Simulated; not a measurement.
NiPt under changes of volume

One of the cells (13.423 Å³/atom); the others are scaled copies at fixed shape and fractional positions:

```
CELL_PARAMETERS angstrom
1.35360 0.78150 4.22965
-1.35360 0.78150 4.22965
0.00000 -1.56300 4.22965
ATOMIC_POSITIONS crystal
Pt 0.50000 0.50000 0.50000
Ni 0.00000 0.00000 0.00000
```

The cell comes from a database or a generator and needn't be the stable form of this composition.

- Program: an electronic-structure code
- Functional: PBEsol
- Potentials or basis: built-in PAW
- Cutoff: 420 eV (not typed: the program's choice for these potentials)
- k mesh: 11 × 11 × 11
- Occupations: fermi-dirac, width 0.05 eV
- Spin: collinear spin, ferromagnetic start
- Starting moments: [0.0, 1.0] μB

| volume (Å³/atom) | energy over the lowest point (meV/atom) | pressure (GPa) | moment (μB per cell) |
| --- | --- | --- | --- |
| 12.617 | ? | ? | ? |
| 12.886 | 0.00 | 2.6 | 1.01 |
| 13.154 | 0.25 | -2.6 | 1.02 |
| 13.423 | 8.72 | -7.2 | 1.03 |
| 13.691 | 24.44 | -11.3 | 1.04 |
| 13.960 | 46.49 | -14.8 | 1.05 |
| 14.228 | 74.12 | -17.9 | 1.06 |

**Question.** What does the run at 12.617 Å³/atom give?

**Answer.** Energy over the lowest point 9.08 meV/atom; pressure 8.5 GPa; moment 1.00 μB per cell.

Worked out: A Birch-Murnaghan fit of order 3 (a polynomial in V^(-2/3)) to the other rows has its minimum at 13.01 Å³/atom with B0 = V·E''(V) = 254 GPa and B' = 5.2 at fixed shape and positions, which overstates the stiffness. It gives 9.11 meV/atom at 12.617 Å³/atom, against the run's 9.08, and -dE/dV = 8.5 GPa, against 8.5. A straight line through the other rows of the moment, of slope 0.0372 μB per Å³/atom, extrapolates to 1.00 μB, against the run's 1.00.

Energies are extrapolated to zero smearing.

Caveats: the PAW data sets come from PBE, with cores solved anew for the run's functional, which leaves a small shift of forces and pressure.

Cost: 7 timed runs behind this (PBEsol single point; inputs of 2 atoms) took 9.9 to 16 s of wall time each (median 12 s), on one thread of Intel Xeon at 2.3 GHz. Launch command: `dft run input.yaml --threads 1 --pin off --max-ram 3584MiB --backend cpu --events-out ev --progress --plain --runs-dir out`. The hosts were shared, so the times are rough. The program was a development build.
